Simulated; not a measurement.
VO2:

```
V O
1.0
     4.47875    0.00000    0.00000
     0.00000    4.52951    0.00000
     0.00000    0.00000    3.03751
V O
2 4
Direct
  0.50000 0.50000 0.00000
  0.00000 0.00000 0.50000
  0.79027 0.19167 0.00000
  0.20973 0.80833 0.00000
  0.70973 0.69167 0.50000
  0.29027 0.30833 0.50000
```

The cell is a database's computed one.

```yaml
Program: an electronic-structure code
Task: relaxation of cell and atoms
Functional: BLYP
Dispersion: D4
Potentials_or_basis: built-in PAW
Cutoff: "420 eV (not typed: the program's choice for these potentials)"
k_mesh: 6 × 6 × 9
Occupations: fermi-dirac, width 0.05 eV
Spin: collinear spin, ferromagnetic start
Starting_moments: "[2.0, 2.0, 0.0, 0.0, 0.0, 0.0] μB"
```

At the start: volume 10.27 Å³/atom.

Q: Where does the relaxation end?

A: It ends after 9 steps and the volume is 9.87 Å³/atom (-3.9 %); space group P4_2/mnm (No. 136, to 0.05 Å); moment 2.00 μB per cell.

Step by step:
```csv
step,energy change (eV),largest force (eV/Å),volume (Å³)
1,0.0000,0.2257,61.62
2,-0.2123,0.4908,60.14
3,-0.2765,0.1464,58.51
4,-0.2829,0.0635,59.17
5,-0.2837,0.0047,59.26
6,-0.2836,0.0014,59.28
7,-0.2785,0.0016,59.28
8,-0.2790,0.0007,59.23
9,-0.2787,0.0007,59.23
```

Final structure:
```
V O
1.0
     4.56096    0.00000    0.00000
     0.00000    4.56261    0.00000
     0.00000    0.00000    2.84627
V O
2 4
Direct
  0.50000 0.50000 0.00000
  0.00000 0.00000 0.50000
  0.79954 0.20021 0.00000
  0.20046 0.79979 0.00000
  0.70046 0.70021 0.50000
  0.29954 0.29979 0.50000
```

Caveat: the plane-wave basis is chosen anew once the cell has moved, so the energies of steps on either side of that aren't comparable; the pressure holds a Pulay correction of +1.0 GPa for the finite cutoff; the PAW data sets come from PBE, with cores solved anew for the run's functional, which leaves a small shift of forces and pressure.

Time and hardware: the BLYP+D4 cell relaxation behind this (6 atoms in its input) took 90 s (wall time) on 2 threads of Intel Xeon Platinum 8175M (Skylake/Cascade Lake), with a peak memory of 0.61 GiB. Command: `dft run input.yaml --threads 2 --pin off --max-ram 5632MiB --backend cpu --events-out ev --progress --plain --runs-dir out`. The host was shared, and the program was a development build.
